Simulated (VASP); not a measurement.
A run of VASP 6.6.1:

INCAR

```
SYSTEM = Y8Rh7
ALGO     = Normal         ! electronic algorithm
EDIFF    = 1E-6           ! SCF threshold, eV
ENCUT    = 520            ! plane-wave cutoff, eV
GGA      = PS             ! functional
ISIF     = 2              ! what is computed and relaxed
ISMEAR   = -1             ! smearing method
LASPH    = .TRUE.         ! aspherical terms in the spheres
LCHARG   = .FALSE.        ! write CHGCAR
LREAL    = Auto         
LWAVE    = .FALSE.        ! write WAVECAR
NBANDS   = 110            ! bands
NELM     = 60             ! most SCF steps
PREC     = Accurate       ! precision mode
SIGMA    = 0.05           ! smearing width, eV
```

File KPOINTS:

```
k-points
0
G
  2 2 2
  0 0 0
```

POSCAR

```
Y8Rh7
1.0
    6.8416888400      0.0000000000      0.0000000000
    0.0000000000      6.8416888400      0.0000000000
    0.0000000000      0.0000000000      6.8416888400
Y Rh
8 7
Direct
    0.2432899302      0.2564131519      0.2568117377
    0.2484848463      0.2512192589      0.7536082275
    0.2493365366      0.7490666588      0.2390142315
    0.2505765813      0.7503167887      0.7358881875
    0.7506316233      0.2503671301      0.2390133545
    0.7493857321      0.2491329319      0.7358946187
    0.7566886073      0.7430184446      0.2568345391
    0.7514817058      0.7482279770      0.7536297134
   -0.0000156394     -0.0002765399     -0.0049112143
   -0.0000163702     -0.0002850173      0.5058015763
   -0.0000111084      0.4997147751     -0.0094008952
   -0.0000172472      0.4997247142      0.5116153455
    0.4999847377     -0.0002810710      0.4427174446
    0.4999804990      0.4997267604     -0.0049107758
    0.4999873686      0.4997187215      0.5057973376
```

Potentials or basis: VASP PAW PBE potentials, release 64 (Y_sv, Rh_pv).

Run with:

```console
$ cat potpaw_PBE.64/Y_sv/POTCAR potpaw_PBE.64/Rh_pv/POTCAR > POTCAR
$ mpirun -np 1 vasp_std > vasp.out
```

Hardware: 1 thread of Intel(R) Xeon(R) 6975P-C (Granite Rapids) (shared host).

Question: How long does it take, and how much memory?

Answer: Run time: 10 min on 1 thread of Intel(R) Xeon(R) 6975P-C (Granite Rapids), on a shared host, peak memory 0.5 GiB. Counts: scf iterations 21, k points 8.
